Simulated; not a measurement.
# LuH2: the effect of target pressure

Crystal: LuH2.

```
Lu H
1.0
     0.00000    2.51650    2.51650
     2.51650    0.00000    2.51650
     2.51650    2.51650    0.00000
Lu H
1 2
Cartesian
  0.0000 0.0000 0.0000
  3.7748 3.7748 3.7748
  1.2583 1.2583 1.2583
```

Alike in all runs:

- Program: an electronic-structure code
- Task: relaxation of cell and atoms
- Functional: r2SCAN
- Potentials or basis: built-in PAW
- Cutoff: 500 eV (not typed: the program's choice for these potentials)
- k mesh: 9 × 9 × 9
- Occupations: fermi-dirac, width 0.05 eV
- Spin: no spin polarisation

Each run relaxes the cell or the atoms first.

```tsv
target pressure	relaxed volume (Å³/atom)
0 GPa	10.38
2 GPa	10.17
5 GPa	9.90
10 GPa	9.51
20 GPa	?
30 GPa	8.42
```

Question: What does the run with target pressure 20 GPa give?

Answer: Relaxed volume 8.90 Å³/atom.

Worked out: In Murnaghan's law V^(-B') rises as a straight line in P. The other rows fit best with B' = 3.5, V0 = 10.38 Å³/atom and B0 = 97 GPa, which gives 8.89 Å³/atom at 20 GPa, against the run's 8.90.

Caveats: the plane-wave basis is chosen anew once the cell has moved, so the energies of steps on either side of that aren't comparable; the PAW data sets come from PBE, with cores solved anew for the run's functional, which leaves a small shift of forces and pressure; the volume moved by over 15 % (some runs).

Timing: 6 timed runs behind this (r2SCAN cell relaxation; inputs of 3 atoms) took 9.7 to 14 s of wall time each (median 10 s), on 2 threads of Arm Neoverse V2. Launch command: `dft run input.yaml --threads 2 --pin off --max-ram 5632MiB --backend cpu --events-out ev --progress --plain --runs-dir out`. The hosts were shared with other jobs. The program was a development build.
